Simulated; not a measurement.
**Compressing HfNi$_{2}$: a fit and a missing row**

HfNi$_{2}$, Fd-3m, a = 6.865 Å. The structure is a COD entry; whether it is the stable form wasn't checked. The program: r2SCAN, PAW, 500 eV, Γ-centred 10×10×10 mesh on 6 atoms, Gaussian smearing 0.10 eV; no spin polarisation. Symmetry fixes shape and atoms, so the cell is only scaled; pressure is positive in compression.

```tsv
V (Å³/atom)	P (GPa)
12.670	13.69
13.074	?
13.479	-0.02
13.883	-5.39
14.287	-9.96
```

Task: Take V0 = 13.479 Å³/atom, count pressures from its P0 = -0.02 GPa, fit the third-order Birch–Murnaghan form to the other rows, and predict the missing pressure.

Result: With the Eulerian strain f = ½[(V0/V)^(2/3) − 1] and y = (P − P0)/[3f(1 + 2f)^(5/2)], the form is the line y = B0 + 1.5 B0 (B0′ − 4) f. Rows (f, y): 0.02106, 195.7; -0.00975, 192.9; -0.01903, 191.8. Means f = -0.002573, y = 193.47; Σ(Δf)² = 0.0008809, ΣΔfΔy = 0.08428; the slope is their ratio. y = 193.7 + 95.67 f GPa, so B0 = 193.7 GPa and B0′ = 4 + 2 × (95.67)/(3 × 193.7) = 4.33. At V = 13.074, f = 0.01027, y = 194.68 and P = 6.29 GPa. The run gave 6.28 GPa, so the fit is 0.01 GPa too high, a small miss on the scale of the series.

Spin–orbit coupling is left out, which can shift energies with elements as heavy as these.

Wall times with 6 atoms in the input, where recorded: r2SCAN single point (4 runs), 39 to 44 s each on one thread of Arm Neoverse V2; r2SCAN cell relaxation, 3.7 min on one thread of Arm Neoverse V1. The times give a sense of scale, and aren't a controlled comparison. The hosts were shared with other jobs. The program was a development build.
